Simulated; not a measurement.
Structure: a 9-atom cell of K2TiF6 started from a crystallographic database, at its r2SCAN minimum. Space group P-3m1 (No. 164), trigonal; a = 5.700 Å, c = 4.604 Å in the conventional setting, 14.39 Å³ an atom. Around K lie 12 F at 2.79–2.98 Å; around Ti lie 6 F at 1.87 Å; around F lie 1 Ti at 1.87 Å and 4 K at 2.79–2.98 Å.

4 runs of a PAW code on this cell differ in the functional (and in the settings that go with it). Levels are in eV from each run's valence top; v1 is the last filled band, c1 the first empty one.

Run A, mean stress +0.5 GPa (compression positive):

| point | v4 | v3 | v2 | v1 | c1 | c2 |
| --- | --- | --- | --- | --- | --- | --- |
| Γ | -0.11 | -0.11 | -0.10 | 0.00 | 18.05 | 18.10 |
| M | -0.36 | -0.28 | -0.11 | -0.09 | 18.10 | 18.19 |
| K | -0.25 | -0.25 | -0.23 | -0.10 | 18.15 | 18.22 |
| A | -0.28 | -0.20 | -0.07 | -0.07 | 18.13 | 18.13 |

Run B, mean stress +0.5 GPa (compression positive):

| point | v4 | v3 | v2 | v1 | c1 | c2 |
| --- | --- | --- | --- | --- | --- | --- |
| Γ | -0.15 | -0.09 | -0.09 | 0.00 | 7.14 | 7.20 |
| M | -0.32 | -0.25 | -0.15 | -0.07 | 7.18 | 7.26 |
| K | -0.22 | -0.22 | -0.22 | -0.14 | 7.22 | 7.29 |
| A | -0.34 | -0.18 | -0.04 | -0.04 | 7.19 | 7.19 |

Run C, mean stress +0.5 GPa (compression positive):

| point | v4 | v3 | v2 | v1 | c1 | c2 |
| --- | --- | --- | --- | --- | --- | --- |
| Γ | -0.15 | -0.09 | -0.09 | 0.00 | 7.94 | 7.99 |
| M | -0.32 | -0.26 | -0.14 | -0.08 | 7.98 | 8.05 |
| K | -0.22 | -0.22 | -0.22 | -0.14 | 8.02 | 8.08 |
| A | -0.34 | -0.18 | -0.04 | -0.04 | 7.99 | 7.99 |

Run D, mean stress -4.1 GPa (compression positive):

| point | v4 | v3 | v2 | v1 | c1 | c2 |
| --- | --- | --- | --- | --- | --- | --- |
| Γ | -0.18 | -0.09 | -0.09 | -0.01 | 4.93 | 4.99 |
| M | -0.33 | -0.26 | -0.17 | -0.08 | 4.97 | 5.05 |
| K | -0.22 | -0.22 | -0.22 | -0.17 | 5.01 | 5.08 |
| A | -0.37 | -0.19 | -0.05 | -0.05 | 4.98 | 4.98 |

Task: Match the runs to LDA, HSE06, PBE0, Hartree-Fock.

Result: A is Hartree-Fock, B is HSE06, C is PBE0, D is LDA. In order of the gap: LDA 4.93, HSE06 7.14, PBE0 7.94, Hartree-Fock 18.05 eV.

Spin-unpolarised throughout; all numbers are computed.

The program warns that its thresholds are loose for a hybrid's stress.

The meshes of the hybrids are coarse, so their gaps aren't converged to the digits shown.

Cost: 7 timed runs behind this (inputs of 9 atoms) needed 2.6 s to 3.4 min of wall time each (median 35 s), on 4 threads of Intel Xeon 6975P-C (Granite Rapids). Among them: LDA single point, 2.6 s; PBE band structure, 4.7 s; PBE relaxation, 32 s; r2SCAN relaxation, 35 s; HSE06 single point, 2.8 min; PBE0 single point, 2.9 min. Launch command: `dft run input.yaml --threads 4 --pin off --max-ram 7372MiB --backend cpu --events-out ev --progress --plain --runs-dir out`. This isn't a like-for-like benchmark. The hosts were shared, so the times are rough. The program was a development build.
